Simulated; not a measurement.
## KBr, settings compared

The command:

```bash
dft run input.yaml --threads 1 --pin off --max-ram 2560MiB --backend cpu --events-out ev --progress --plain --runs-dir out
```

input.yaml:

```yaml
crystal:
  lattice:
    - [0.0, 3.333107, 3.333107]
    - [3.333107, 0.0, 3.333107]
    - [3.333107, 3.333107, 0.0]
  atoms:
    - { symbol: K, position: [0.0, 0.0, 0.0] }
    - { symbol: Br, position: [0.5, 0.5, 0.5] }
  symmetry: { tolerance: 0.0003 }
kpoints:
  mp_grid: { grid: [5, 5, 5], shift: [0, 0, 0] }
magnetization:
  spin_polarized: false
scf:
  occupations: { method: methfessel_paxton, width: 0.2333 }
hamiltonian:
  pseudopotentials: { kind: paw }
  xc: pbe
basis:
  ecutwfc: 420
output:
  forces: true
  stress: true
  eigenvalues: true
  write_density: true
  write_potential: true
  elf: true
  volumetric_format: npy
```

Origin of the cell: a database entry, scaled a little.

Output of this run (shortened):

```
Pseudopotentials: kind: paw
Pseudopotential: K, paw, valence charge 9, recommended cutoff 420 eV (normal), K.paw
Pseudopotential: Br, paw, valence charge 7, recommended cutoff 420 eV (normal), Br.paw
Functional definition: PBE
  exchange = pbe_x(kappa = kappa, mu = beta*pi^2/3)
  correlation = pbe_c(beta = beta)
Crystal: 2 atoms, lattice volume = 74.059 Å³
Basis set: ecut = 420 eV, 1459 PW (Γ), exchange–correlation on 64×64×64 points (8 copies of the dense FFT grid, shifted against one another)
Bands: 12, of which v1, the nominal top of the filled ones, is band 8 counted from 1 (7 counted from 0)
Symmetry: 48 space group operations
Space group: Fm-3m (ITA 225), of the structure as read, at distance tolerance 1.3e-3 Å
k-points: 10 of 125
[… 4 lines left out …]
Initial density: superposition of atomic densities (neutral atoms: chi_scale 0, normalization atom), corrected by the library's trained network
Functional: x = pbe(κ = 0.804, μ = 0.219515), c = pbe(β = 0.066725)
SCF iter   1: F=—  HF=-4324.503283 eV  Δρ=1.81e-4  dr2=2.14e-5
SCF iter   2: F=—  HF=-4324.502985 eV  S|Δr|=    0.00e0  Δρ=1.47e-4  dr2=2.23e-5
SCF iter   3: F=—  HF=-4324.502996 eV  S|Δr|=    0.00e0  Δρ=5.59e-5  dr2=3.24e-6
SCF iter   4: F=—  HF=-4324.502997 eV  S|Δr|=    0.00e0  Δρ=2.28e-5  dr2=5.79e-7
SCF iter   5: F=—  HF=-4324.502997 eV  S|Δr|=    0.00e0  Δρ=9.69e-6  dr2=1.05e-7
SCF iter   6: F=-4324.502997 eV  HF=-4324.502997 eV  S|Δr|=    0.00e0  Δρ=5.04e-6  dr2=2.80e-8
SCF 1 converged in 6 iterations: F = -4324.502997 eV  dr2 = 2.80e-8
SCF converged after 6 iterations
Stability not checked: this state was not tested for a lower state beside it, because cold or Methfessel-Paxton smearing, or corrected tetrahedra, fill the levels in a way that the test cannot read (fill_not_monotonic; […]
Free energy (F): -4324.502997 eV
Harris-Foulkes:  -4324.502997 eV  (|F-HF|=2.26e-8)
Internal energy: -4324.502997 eV  (E = F + TS)
E sigma→0 (E₀):  -4324.502997 eV
Fermi energy:    3.055220 eV
--- Per-component energies (eV) ---
  E_band       = -136.977292
  E_kinetic    = 388.125173
  E_local      = -850.977489  (includes V_loc(G=0)·N_el)
  E_nonlocal   = 82.804049
  E_hartree    = 276.432970
  E_xc         = -400.477602
  E_vxc        = -269.447128  (∫ρ·V_xc dr)
  E_paw        = -3028.370327  (= ΣΔE_a)
  E_vpaw       = -40.345690  (= ΣTr[D̂ρ^β])
  E_aug_tail   = -0.000004  (compensation charges beyond the density's cutoff)
  E_ewald      = -792.039767
  E_smearing   = 0.000000  (= −TS)
  Σ components = -4324.502997   (vs F -4324.502997, Δ=0.00e0)
--- Forces (eV/Å), atoms counted from 1 ---
  atom   1  K     -0.000000     0.000000    -0.000000
  atom   2  Br     0.000000     0.000000     0.000000
  max |Σ_I F_I| component: 0.0 eV/Å
--- Stress (GPa, compression-positive) ---
        0.247888       0.000000      -0.000000
        0.000000       0.247888      -0.000000
        0.000000      -0.000000       0.247888
  P = ⅓ Tr σ = 0.2479 GPa (2.479 kbar)
```

The same input was run again with these changes:

1. `basis.ecutrho_ratio` default → 8
2. `magnetization` { spin_polarized: false } → { spin_polarized: true } (starts: small); `scf.algorithm` default → density_mixing; `basis.ecutrho_ratio` default → 6; typed moments: K1 0.2, Br2 0.2
3. `hamiltonian.dispersion` default → d3bjatm; `scf.occupations.method` methfessel_paxton → cold; `scf.occupations.width` 0.2333 → 0.01
4. `scf.max_iter` default → 1

```json
{"run": "base", "end": "converged", "SCF iterations": "6", "P (GPa)": "0.25", "max force component (eV/Å)": "0.000", "gap on mesh (eV)": "4.36", "moment (μB)": "–", "ΔE(σ→0) (meV/atom)": "0"}
{"run": "1", "end": "converged", "SCF iterations": "5", "P (GPa)": "0.25", "max force component (eV/Å)": "0.000", "gap on mesh (eV)": "4.36", "moment (μB)": "–", "ΔE(σ→0) (meV/atom)": "0.00"}
{"run": "2", "end": "converged", "SCF iterations": "11", "P (GPa)": "0.25", "max force component (eV/Å)": "0.000", "gap on mesh (eV)": "4.36", "moment (μB)": "0.00", "ΔE(σ→0) (meV/atom)": "0.00"}
{"run": "3", "end": "converged", "SCF iterations": "5", "P (GPa)": "-0.57", "max force component (eV/Å)": "0.000", "gap on mesh (eV)": "4.36", "moment (μB)": "–", "ΔE(σ→0) (meV/atom)": "–"}
{"run": "4", "end": "SCF not converged", "SCF iterations": "1", "P (GPa)": "–", "max force component (eV/Å)": "–", "gap on mesh (eV)": "–", "moment (μB)": "–", "ΔE(σ→0) (meV/atom)": "–"}
```

Energies are compared only where functional, datasets, charge and starting cell are the same.

Caveats of the base run: wide smearing.

Run 2: a starting moment was lost.

Time of the base run: 1.3 s on 1 thread of Intel(R) Xeon(R) Platinum 8488C (Sapphire Rapids), on a shared host, peak memory 0.42 GiB, from the program's own first density.
